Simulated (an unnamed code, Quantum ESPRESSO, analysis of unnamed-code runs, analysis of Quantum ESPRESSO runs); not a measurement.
**Al-H pair in alpha-quartz: local vibrational mode against experiment (Quantum ESPRESSO)**

How near does this set-up come to the measured local vibrational mode? Subject: Al-H pair in alpha-quartz. Set-up: PBE, SSSP 1.3 efficiency PBE, 36-site cell, PBE lattice, k: the single point 1/4 1/4 1/4, start relaxed with the unnamed code. The model is a cell of 36 host atoms with Al put on another atom's site and H put in between. The frequencies come from force constants among the defect atom and its neighbours, with the masses of the isotopes named. Other potentials or another program check that the number doesn't hang on one set of files.

What was measured. O-H stretch, 1H: 3378 cm⁻¹ at 300 K, by diffuse reflectance FTIR (“Structural evolution of water and hydroxyl groups during thermal, mechanical and chemical treatment of high purity natural quartz”, 2020, pmc:9055915). O-H stretch, 1H: 3313 cm⁻¹ at 300 K, by diffuse reflectance FTIR (“Structural evolution of water and hydroxyl groups during thermal, mechanical and chemical treatment of high purity natural quartz”, 2020, pmc:9055915). The runs below try to reproduce this.

Calculated with Quantum ESPRESSO 7.5; Quantum ESPRESSO plane-wave DFT, PBE, SSSP 1.3 efficiency PBE potentials; relaxation of all atoms of a defect supercell.

**1. Starting point**

The cell holds 37 atoms: 11 Si, 24 O, 1 Al and 1 H. Its edges and angles: a = 7.461 Å, b = 7.461 Å, c = 10.053 Å, α = 70.3°, β = 70.3°, γ = 71.4°. It derives from SiO2 (space group P3_221). Nearest the centre at fractional (0.355, 0.472, 0.482): O7 at 0.55 Å, Al24 at 1.35 Å, H37 at 1.36 Å, Si1 at 2.08 Å, O36 at 2.39 Å, O29 at 2.41 Å, O14 at 2.46 Å, O17 at 2.85 Å.

The host's primitive cell comes from a first run (Quantum ESPRESSO plane-wave DFT, PBE, SSSP 1.3 efficiency PBE potentials; relaxation of cell and atoms of a defect-free cell): vectors of 5.026, 5.026 and 5.514 Å. That is 13.40 Å³ an atom, 6.6 % over the diffraction cell's volume. The supercell is built on it.

The start below was first relaxed with the unnamed code (plane-wave PAW DFT, PBE; 33 s).

**2. Relaxation, charge 0**

Every later number rests on the structure around the defect, so the atoms are relaxed at the host's lattice first.

Contents of pw.in:

```
&CONTROL
  calculation = 'relax'
  prefix = 'pwscf'
  outdir = './tmp'
  pseudo_dir = './pseudo'
  tprnfor = .true.
  disk_io = 'low'
  nstep = 70
  forc_conv_thr = 0.00039
  etot_conv_thr = 0.0001
/
&SYSTEM
  ibrav = 0
  nat = 37
  ntyp = 4
  ecutwfc = 60
  ecutrho = 480
  nbnd = 100
  occupations = 'smearing'
  smearing = 'fd'
  degauss = 0.00073499
  nosym = .true.
/
&ELECTRONS
  conv_thr = 4d-08
  electron_maxstep = 100
  mixing_beta = 0.5
/
&IONS
  ion_dynamics = 'bfgs'
/
ATOMIC_SPECIES
Si    28.0850 Si.pbe-n-rrkjus_psl.1.0.0.UPF
O     15.9990 O.pbe-n-kjpaw_psl.0.1.UPF
Al    26.9815 Al.pbe-n-kjpaw_psl.1.0.0.UPF
H      1.0080 H.pbe-rrkjus_psl.1.0.0.UPF
CELL_PARAMETERS angstrom
  -2.5131783878    4.3529527010    5.5139087835
   5.0263567756    0.0000000000    5.5139087835
   5.0263567756    8.7059054021    0.0000000000
ATOMIC_POSITIONS crystal
Si     0.0768276919    0.5692321882    0.4452440614
Si     0.5795203064    0.0825488462    0.2163838040
Si     0.3937226863    0.9225339097    0.0498067167
Si     0.9014165619    0.4260539911    0.2722477744
Si    -0.0103595596   -0.0055546378    0.2638901980
Si     0.5033487707    0.5053770299    0.0032151799
O      0.3108059513    0.4577261650    0.4538068030
O      0.7992053874    0.9699748027    0.2334350982
O      0.4318796841    0.0947243873    0.3789854251
O      0.9498073540    0.5046800338    0.0949958269
O      0.4326103854    0.6870586629    0.0774330458
O      0.9403900236    0.1870116076    0.3214426017
O      0.1617776113    0.0094073861    0.1131595009
O      0.6832516448    0.5244353396    0.3449599290
O      0.0574725615    0.4805800728    0.3266959701
O      0.5163054631    0.9630633666    0.1391420409
O      0.0594428723    0.8024957491    0.3906242182
O      0.5722135791    0.3083659036    0.1241885030
Si     0.1032989440    0.5735842283    0.9403183469
Si     0.5968556764    0.0728975122    0.7140512786
Si     0.3963505954    0.9458612398    0.5469562051
Si     0.9042420155    0.4339583668    0.7826095501
Si    -0.0031160105    0.0083921003    0.7703588088
Al     0.5052435612    0.5072124043    0.5074782918
O      0.3270919942    0.4810546622    0.9546727715
O      0.8232696982    0.9768939352    0.7240827957
O      0.4515188524    0.0294510114    0.8783289812
O      0.9325551615    0.5101930978    0.6054558850
O      0.4069021031    0.7275389646    0.5516467346
O      0.9233769166    0.1980788686    0.8381316188
O      0.1777380247    0.0512744405    0.6277624558
O      0.6864150940    0.5411547459    0.8608310562
O      0.0710732060    0.4931074649    0.8197700025
O      0.5574955443    0.9569513177    0.6182561747
O      0.0670226001    0.8115936646    0.8919805104
O      0.5608504277    0.3039917251    0.6443206585
H      0.3576295448    0.3392697863    0.4151187845
K_POINTS crystal
1
0.25 0.25 0.25 1.0
```

Command:

```bash
OMP_NUM_THREADS=1 mpirun -n 4 pw.x -in pw.in > pw.out
```

The program printed:

```text
This program is part of the open-source Quantum ESPRESSO suite
     for quantum simulation of materials; please cite
         "P. Giannozzi et al., J. Phys.:Condens. Matter 21 395502 (2009);
         "P. Giannozzi et al., J. Phys.:Condens. Matter 29 465901 (2017);
         "P. Giannozzi et al., J. Chem. Phys. 152 154105 (2020);
          URL
     in publications or presentations arising from this work. More details at

     file O.pbe-n-kjpaw_psl.0.1.UPF: wavefunction(s)  2P renormalized
     file Al.pbe-n-kjpaw_psl.1.0.0.UPF: wavefunction(s)  3S 3P renormalized

     Subspace diagonalization in iterative solution of the eigenvalue problem:
     a serial algorithm will be used

     --------------------
     sticks:   dense  smooth     PW     G-vecs:    dense   smooth      PW
     Min        1799     898    234               144568    51086    6754
     Max        1800     900    235               144569    51087    6755
     Sum        7199    3597    937               578273   204347   27019

     Using Slab Decomposition

     bravais-lattice index     =            0
     lattice parameter (alat)  =      14.0994  a.u.
     unit-cell volume          =    3256.5176 (a.u.)^3
     number of atoms/cell      =           37
     number of atomic types    =            4
     number of electrons       =       192.00
     number of Kohn-Sham states=          100
     kinetic-energy cutoff     =      60.0000  Ry
     charge density cutoff     =     480.0000  Ry
     scf convergence threshold =      4.0E-08
     mixing beta               =       0.5000
     number of iterations used =            8  plain     mixing
     energy convergence thresh.=      1.0E-04
     force convergence thresh. =      3.9E-04
     Exchange-correlation= PBE
                           (   1   4   3   4   0   0   0)
     nstep                     =           70

     celldm(1)=  14.099365  celldm(2)=   0.000000  celldm(3)=   0.000000
     celldm(4)=   0.000000  celldm(5)=   0.000000  celldm(6)=   0.000000

     crystal axes: (cart. coord. in units of alat)
               a(1) = (  -0.336839   0.583423   0.739025 )
               a(2) = (   0.673678   0.000000   0.739025 )
               a(3) = (   0.673678   1.166845   0.000000 )

     reciprocal axes: (cart. coord. in units 2 pi/alat)
               b(1) = ( -0.742194  0.428506  0.676567 )
               b(2) = (  0.742194 -0.428506  0.676567 )
               b(3) = (  0.371097  0.642759 -0.338284 )

     PseudoPot. # 1 for Si read from file:
     Si.pbe-n-rrkjus_psl.1.0.0.UPF
     Pseudo is Ultrasoft + core correction, Zval =  4.0
     Generated using "atomic" code by A. Dal Corso  v.5.1
     Using radial grid of 1141 points,  6 beta functions with:
                l(1) =   0
                l(2) =   0
                l(3) =   1
                l(4) =   1
                l(5) =   2
                l(6) =   2
     Q(r) pseudized with 0 coefficients

     PseudoPot. # 2 for O  read from file:
     O.pbe-n-kjpaw_psl.0.1.UPF
     Pseudo is Projector augmented-wave + core cor, Zval =  6.0
     Generated using "atomic" code by A. Dal Corso  v.5.0.99 svn rev. 10869
     Shape of augmentation charge: BESSEL
     Using radial grid of 1095 points,  4 beta functions with:
                l(1) =   0
                l(2) =   0
                l(3) =   1
                l(4) =   1
     Q(r) pseudized with 0 coefficients

     PseudoPot. # 3 for Al read from file:
     Al.pbe-n-kjpaw_psl.1.0.0.UPF
     Pseudo is Projector augmented-wave + core cor, Zval =  3.0
     Generated using "atomic" code by A. Dal Corso  v.5.1
     Shape of augmentation charge: PSQ
     Using radial grid of 1135 points,  6 beta functions with:
                l(1) =   0
                l(2) =   0
                l(3) =   1
                l(4) =   1
                l(5) =   2
                l(6) =   2
     Q(r) pseudized with 0 coefficients

     PseudoPot. # 4 for H  read from file:
     H.pbe-rrkjus_psl.1.0.0.UPF
     Pseudo is Ultrasoft, Zval =  1.0
     Generated using "atomic" code by A. Dal Corso  v.5.1
     Using radial grid of  929 points,  2 beta functions with:
                l(1) =   0
                l(2) =   0
     Q(r) pseudized with 0 coefficients

     atomic species   valence    mass     pseudopotential
     Si                4.00    28.08500     Si( 1.00)
     O                 6.00    15.99900     O ( 1.00)
     Al                3.00    26.98150     Al( 1.00)
     H                 1.00     1.00800     H ( 1.00)

     No symmetry found

   Cartesian axes

     site n.     atom                  positions (alat units)
         1        Si     tau(   1) = (   0.6575522   0.5643539   0.4774542  )
         2        Si     tau(   2) = (   0.0061793   0.5905917   0.4892854  )
         3        Si     tau(   3) = (   0.5224237   0.2878235   0.9727460  )
         4        Si     tau(   4) = (   0.1667984   0.8435779   0.9810334  )
         5        Si     tau(   5) = (   0.1775246   0.3018750  -0.0117610  )
         6        Si     tau(   6) = (   0.1730800   0.2974167   0.7454732  )
         7        O      tau(   7) = (   0.5093885   0.7108535   0.5679641  )
         8        O      tau(   8) = (   0.5415076   0.7386572   1.3074677  )
         9        O      tau(   9) = (   0.1736541   0.6941857   0.3891734  )
        10        O      tau(  10) = (   0.0840563   0.6649845   1.0749020  )
        11        O      tau(  11) = (   0.3693014   0.3427471   0.8274630  )
        12        O      tau(  12) = (   0.0257744   0.9237186   0.8331776  )
        13        O      tau(  13) = (   0.0280776   0.2264243   0.1265099  )
        14        O      tau(  14) = (   0.3555469   0.8011393   0.8925104  )
        15        O      tau(  15) = (   0.5244854   0.4147344   0.3976341  )
        16        O      tau(  16) = (   0.5686201   0.4635815   1.0932900  )
        17        O      tau(  17) = (   0.7837565   0.4904783   0.6369939  )
        18        O      tau(  18) = (   0.0986586   0.4787511   0.6507699  )
        19        Si     tau(  19) = (   0.9850884   1.1574730   0.5002333  )
        20        Si     tau(  20) = (   0.3291060   1.1814065   0.4949641  )
        21        Si     tau(  21) = (   0.8721725   0.8694532   0.9919276  )
        22        Si     tau(  22) = (   0.5149914   1.4407395   0.9889630  )
        23        Si     tau(  23) = (   0.5256773   0.8970716   0.0038992  )
        24        Al     tau(  24) = (   0.5133894   0.8869192   0.7482299  )
        25        O      tau(  25) = (   0.8570412   1.3047883   0.5972403  )
[...]
atom    1 type  1   force =    -0.00015693   -0.00004353    0.00010116
     atom    2 type  1   force =     0.00005151    0.00004443    0.00000882
     atom    3 type  1   force =     0.00003379    0.00013307    0.00001763
     atom    4 type  1   force =     0.00013341    0.00011109   -0.00005828
     atom    5 type  1   force =    -0.00011675   -0.00005431   -0.00011250
     atom    6 type  1   force =    -0.00004076    0.00006871   -0.00008250
     atom    7 type  2   force =     0.00025853    0.00003980    0.00028147
     atom    8 type  2   force =     0.00016084    0.00001077   -0.00012935
     atom    9 type  2   force =     0.00010787   -0.00025910   -0.00021788
     atom   10 type  2   force =    -0.00009305   -0.00030549    0.00005449
     atom   11 type  2   force =    -0.00002277   -0.00010323   -0.00004801
     atom   12 type  2   force =    -0.00018710   -0.00001355   -0.00037513
     atom   13 type  2   force =    -0.00005662    0.00003622    0.00022624
     atom   14 type  2   force =     0.00015648   -0.00009120    0.00006736
     atom   15 type  2   force =     0.00008735    0.00013053    0.00032099
     atom   16 type  2   force =    -0.00000540   -0.00012585    0.00012044
[...]
Total force =     0.001338     Total SCF correction =     0.000035
     Energy error            =      4.0E-06 Ry
     Gradient error          =      4.4E-04 Ry/Bohr

     number of scf cycles    =   9
     number of bfgs steps    =   8

     energy             old  =   -1170.1862799153 Ry
     energy             new  =   -1170.1862839314 Ry

     CASE: energy            _new < energy            _old

     new trust radius        =       0.0011185663 bohr
     new conv_thr            =       0.0000000004 Ry

ATOMIC_POSITIONS (crystal)
Si               0.0772433263        0.5689235841        0.4450463553
Si               0.5797034364        0.0824394824        0.2164461216
Si               0.3933015814        0.9226493110        0.0498775383
Si               0.9011446788        0.4263794584        0.2719940621
Si              -0.0104276542       -0.0055931205        0.2642670315
Si               0.5034819740        0.5053736719        0.0033213681
O                0.3111217692        0.4567085781        0.4538351804
O                0.7991725199        0.9691257309        0.2340336056
O                0.4316586229        0.0953138007        0.3789788152
O                0.9496831313        0.5041269045        0.0945543909
O                0.4318397403        0.6869876351        0.0778826116
O                0.9397432880        0.1871474517        0.3219479740
O                0.1612757722        0.0101094671        0.1130737949
O                0.6829325466        0.5255063710        0.3445694574
O                0.0576962306        0.4810621124        0.3259794157
O                0.5159732203        0.9631538191        0.1392712920
[...]
NEW-OLD atomic charge density approx. for the potential

     Self-consistent Calculation

     iteration #  1     ecut=    60.00 Ry     beta= 0.50
     Davidson diagonalization with overlap
     ethr =  1.00E-06,  avg # of iterations =  2.0

     Threshold (ethr) on eigenvalues was too large:
     Diagonalizing with lowered threshold

     Davidson diagonalization with overlap
     ethr =  2.25E-10,  avg # of iterations =  6.0

     total energy              =   -1170.18628545 Ry
     estimated scf accuracy    <       0.00000096 Ry

     iteration #  2     ecut=    60.00 Ry     beta= 0.50
     Davidson diagonalization with overlap
     ethr =  4.97E-10,  avg # of iterations =  2.0

     total energy              =   -1170.18628557 Ry
     estimated scf accuracy    <       0.00000007 Ry

     iteration #  3     ecut=    60.00 Ry     beta= 0.50
     Davidson diagonalization with overlap
     ethr =  3.88E-11,  avg # of iterations =  2.0

     total energy              =   -1170.18628558 Ry
     estimated scf accuracy    <          7.8E-09 Ry

     iteration #  4     ecut=    60.00 Ry     beta= 0.50
     Davidson diagonalization with overlap
     ethr =  4.06E-12,  avg # of iterations =  2.0

     total energy              =   -1170.18628558 Ry
     estimated scf accuracy    <          1.2E-09 Ry

     iteration #  5     ecut=    60.00 Ry     beta= 0.50
     Davidson diagonalization with overlap
     ethr =  6.47E-13,  avg # of iterations =  2.0

     End of self-consistent calculation

          k = 0.0928 0.1607 0.2537 ( 25542 PWs)   bands (ev):

   -17.6464 -17.0631 -16.7953 -16.6737 -16.5094 -16.4826 -16.4163 -16.1821
   -15.8910 -15.7558 -15.6533 -15.5680 -15.4016 -15.3427 -15.2959 -15.2700
   -15.2510 -15.2341 -15.1881 -15.0758 -15.0412 -14.6427 -14.3614 -14.2200
    -6.8087  -6.5826  -6.2659  -6.0146  -5.4511  -5.1196  -4.9465  -4.7191
    -4.5796  -4.3741  -4.0762  -3.7850  -3.4829  -3.3970  -3.3070  -3.2911
    -3.1970  -3.0888  -2.9556  -2.8802  -2.8013  -2.5940  -2.3484  -1.9257
    -1.8360  -1.1443  -1.0764  -1.0249  -0.9549  -0.8904  -0.8196  -0.7203
    -0.6991  -0.6410  -0.5379  -0.4431  -0.3289  -0.2259  -0.1488  -0.0752
    -0.0352   0.0584   0.0957   0.2114   0.2553   0.3115   0.3972   0.4346
     0.5214   0.6083   0.6205   0.6461   0.7189   0.7754   0.8608   0.9354
     0.9573   1.0645   1.1679   1.2742   1.3653   1.3921   1.4561   1.5061
     1.5644   1.6515   1.7061   1.8076   1.9053   1.9635   2.0750   2.2215
     8.0481   9.7944  10.1536  10.2928

     the Fermi energy is     3.3580 ev

!    total energy              =   -1170.18628558 Ry
     estimated scf accuracy    <          1.0E-10 Ry
     smearing contrib. (-TS)   =       0.00000000 Ry
     internal energy E=F+TS    =   -1170.18628558 Ry

     The total energy is F=E-TS. E is the sum of the following terms:
     one-electron contribution =    -439.99044560 Ry
     hartree contribution      =     322.04579367 Ry
     xc contribution           =    -254.23492648 Ry
     ewald contribution        =    -535.39213564 Ry
     one-center paw contrib.   =    -262.61457153 Ry

     convergence has been achieved in   5 iterations

     Forces acting on atoms (cartesian axes, Ry/au):

[...]
atom   30 type  2   force =    -0.00000931   -0.00000634    0.00001752
     atom   31 type  2   force =    -0.00006932    0.00013851    0.00001084
     atom   32 type  2   force =     0.00003478   -0.00001766    0.00002336
     atom   33 type  2   force =    -0.00006034    0.00000258    0.00003215
     atom   34 type  2   force =    -0.00014358    0.00014672    0.00005431
     atom   35 type  2   force =    -0.00001891    0.00002172    0.00001509
     atom   36 type  2   force =    -0.00000187   -0.00015529    0.00013390
     atom   37 type  4   force =     0.00009670    0.00027356    0.00005815

     Total force =     0.000914     Total SCF correction =     0.000020
     Energy error            =      1.7E-06 Ry
     Gradient error          =      2.7E-04 Ry/Bohr

     bfgs converged in  10 scf cycles and   9 bfgs steps
     (criteria: energy <  1.0E-04 Ry, force <  3.9E-04 Ry/Bohr)

     End of BFGS Geometry Optimization

     Final energy             =   -1170.1862855824 Ry

     File ./tmp/pwscf.bfgs deleted, as requested
Begin final coordinates

ATOMIC_POSITIONS (crystal)
[...]
O                0.9224578057        0.1982336636        0.8386772991
O                0.1775922152        0.0524723439        0.6279680697
O                0.6863665022        0.5420671101        0.8607290004
O                0.0715525285        0.4933365419        0.8190497473
O                0.5579020764        0.9569118090        0.6179347593
O                0.0678184590        0.8114475818        0.8920753185
O                0.5616100849        0.3039959985        0.6444457374
H                0.3579236662        0.3381916457        0.4149203513
End final coordinates

=------------------------------------------------------------------------------=
   JOB DONE.
=------------------------------------------------------------------------------=
```

The steps of the relaxation:

```
step  energy less that of the first step (eV)
   0                                   0.0000
   1                                  -0.0004
   2                                  -0.0009
   3                                  -0.0011
   4                                  -0.0013
   5                                  -0.0014
   6                                  -0.0016
   7                                  -0.0017
   8                                  -0.0017
   9                                  -0.0017
```

The relaxed structure:

```
CELL_PARAMETERS angstrom
-2.51318 4.35295 5.51391
5.02636 0.00000 5.51391
5.02636 8.70591 0.00000
ATOMIC_POSITIONS crystal
Si 0.07724 0.56892 0.44505
Si 0.57970 0.08244 0.21645
Si 0.39330 0.92265 0.04988
Si 0.90114 0.42638 0.27199
Si 0.98957 0.99441 0.26427
Si 0.50348 0.50537 0.00332
O 0.31112 0.45671 0.45384
O 0.79917 0.96913 0.23403
O 0.43166 0.09531 0.37898
O 0.94968 0.50413 0.09455
O 0.43184 0.68699 0.07788
O 0.93974 0.18715 0.32195
O 0.16128 0.01011 0.11307
O 0.68293 0.52551 0.34457
O 0.05770 0.48106 0.32598
O 0.51597 0.96315 0.13927
O 0.06031 0.80235 0.39073
O 0.57322 0.30825 0.12407
Si 0.10369 0.57327 0.94006
Si 0.59727 0.07265 0.71399
Si 0.39597 0.94633 0.54702
Si 0.90406 0.43422 0.78241
Si 0.99690 0.00847 0.77071
Al 0.50480 0.50732 0.50747
O 0.32744 0.48024 0.95480
O 0.82369 0.97611 0.72429
O 0.45150 0.02913 0.87821
O 0.93228 0.50980 0.60517
O 0.40555 0.72796 0.55197
O 0.92246 0.19823 0.83868
O 0.17759 0.05247 0.62797
O 0.68637 0.54207 0.86073
O 0.07155 0.49334 0.81905
O 0.55790 0.95691 0.61793
O 0.06782 0.81145 0.89208
O 0.56161 0.30400 0.64445
H 0.35792 0.33819 0.41492
```

Neighbours of the ideal centre at the end:

| atom | distance (Å) |
| --- | --- |
| O7 | 0.553 |
| Al24 | 1.348 |
| H37 | 1.372 |
| Si1 | 2.079 |
| O36 | 2.390 |
| O29 | 2.414 |
| O14 | 2.457 |
| O17 | 2.847 |

Neighbours of the added atoms: H37: O7 1.00, O9 1.84, Si1 2.25 Å.

(Part 1 of 2 ends here.)

[Logs are printed without paths, hosts, clocks, repeated set-up lines and the standing remarks that a program may print on its own settings, such as how far it seeks lower states.]

[Hosts, paths, dates, database ids (printed as entryN), source tags and the programs' standing remarks are cut or masked in the printed files.]

[For some hosts the program warned that the k-mesh of the response run may be too coarse for force constants and the static dielectric constant; such warnings are not shown here.]
